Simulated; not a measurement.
Space group Fm-3m (No. 225). a = 6.081 Å, b = 6.081 Å, c = 6.081 Å, α = 90.00°, β = 90.00°, γ = 90.00°
| atom | site | symmetry | x | y | z |
| --- | --- | --- | --- | --- | --- |
| Cu | 4b | m-3m | 0.5000 | 0.0000 | 0.0000 |
| Cu | 8c | -43m | 0.2500 | 0.2500 | 0.7500 |
| Sn | 4a | m-3m | 0.0000 | 0.0000 | 0.0000 |

Equation of state of this Cu3Sn structure (not necessarily the ground state), with shape and atoms relaxed at each volume where symmetry leaves them free. It has no gap at any of these volumes. The calculation used DFT r2SCAN, scalar-relativistic, plane waves, PAW.

Plane waves to 500 eV, a k mesh through Γ of 12×12×12 on the computed 4-atom cell and Gaussian smearing (0.10 eV); no spin polarisation.

```tsv
V (Å³/atom)	E − E(largest V) (meV/atom)	P (GPa)
13.212	4.11	9.11
13.634	-12.99	4.11
14.056	-18.06	-0.05
14.477	-13.15	-3.49
14.899	0.00	-6.34
```

**Question.** Fit a third-order Birch–Murnaghan equation to E(V).

**Answer.** V0 = 14.05 Å³/atom, B0 = 126 GPa, B0' = 5.3.

Cost: 5 runs of about 2.7 core-minutes in all, on Intel Xeon Platinum 8259CL (Skylake/Cascade Lake) (shared hosts).